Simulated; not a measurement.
## Al: competing structures

All numbers below come from an electronic-structure code, DFT r2SCAN, scalar-relativistic, plane waves, PAW. All cells share a 500 eV cutoff and Γ-centred k meshes spaced at most 0.3 Å⁻¹ (0.19 for metals, 2π included).

All energies are static (0 K, no zero-point motion). The comparison covers the computed candidates alone. The k mesh leaves about 4 meV/atom of noise in metals. No run is spin-polarised.

| # | started from | space group | atoms | V (Å³/atom) | ΔE (meV/atom) | gap on mesh (eV) |
| --- | --- | --- | --- | --- | --- | --- |
| 1 | database cell | Fm-3m (No. 225) | 1 | 15.9 | 0 | 0.00 |
| 2 | database cell | P6_3/mmc (No. 194) | 4 | 16.0 | 15 | 0.00 |
| 3 | samarium (9R) type | R-3m (No. 166) | 3 | 16.0 | 24 | 0.00 |
| 4 | database cell | P6_3/mmc (No. 194) | 2 | 16.0 | 37 | 0.00 |
| 5 | beta-tungsten (A15) type | Pm-3n (No. 223) | 8 | 16.3 | 90 | 0.00 |
| 6 | database cell | Im-3m (No. 229) | 1 | 16.2 | 113 | 0.00 |
| 7 | omega type | P6/mmm (No. 191) | 3 | 16.5 | 140 | 0.00 |
| 8 | black phosphorus type, changed | Fmmm (No. 69) | 2 | 17.4 | 177 | 0.00 |
| 9 | alpha-gallium type | Cmce (No. 64) | 4 | 20.3 | 200 | 0.00 |
| 10 | alpha-boron type | R-3m (No. 166) | 12 | 23.4 | 263 | 0.00 |
| 11 | simple hexagonal type | P6/mmm (No. 191) | 1 | 18.4 | 291 | 0.00 |
| 12 | beta-tin type | I4_1/amd (No. 141) | 2 | 18.8 | 368 | 0.00 |
| 13 | simple cubic type | Pm-3m (No. 221) | 1 | 19.8 | 454 | 0.00 |
| 14 | diamond type | Fd-3m (No. 227) | 2 | 27.4 | 812 | 0.00 |

The lowest structure: Space group Fm-3m (No. 225), cubic, a = 3.991 Å. Around Al lie 12 Al at 2.82 Å.

```cif
data_structure
_symmetry_space_group_name_H-M 'Fm-3m'
_symmetry_Int_Tables_number 225
_cell_length_a 3.9910
_cell_length_b 3.9910
_cell_length_c 3.9910
_cell_angle_alpha 90.000
_cell_angle_beta 90.000
_cell_angle_gamma 90.000
_cell_volume 63.57
loop_
_atom_site_label
_atom_site_type_symbol
_atom_site_symmetry_multiplicity
_atom_site_Wyckoff_symbol
_atom_site_fract_x
_atom_site_fract_y
_atom_site_fract_z
_atom_site_occupancy
Al1 Al 4 b 0.50000 0.00000 0.00000 1
```

The second: Space group P6_3/mmc (No. 194), hexagonal, a = 2.822 Å, c = 9.262 Å. Around Al on Wyckoff site a (2 atoms of the primitive cell) lie 12 Al at 2.82–2.83 Å; around Al on Wyckoff site c (2 atoms of the primitive cell) lie 12 Al at 2.82–2.83 Å.

Timing: 27 of the runs behind this (r2SCAN cell relaxation) took 2.4 s to 3.2 min of wall time each (median 32 s), on 1 to 8 threads of various AMD EPYC, Arm Neoverse and Intel Xeon processors (where recorded). Some hosts were shared, and the program was a development build.
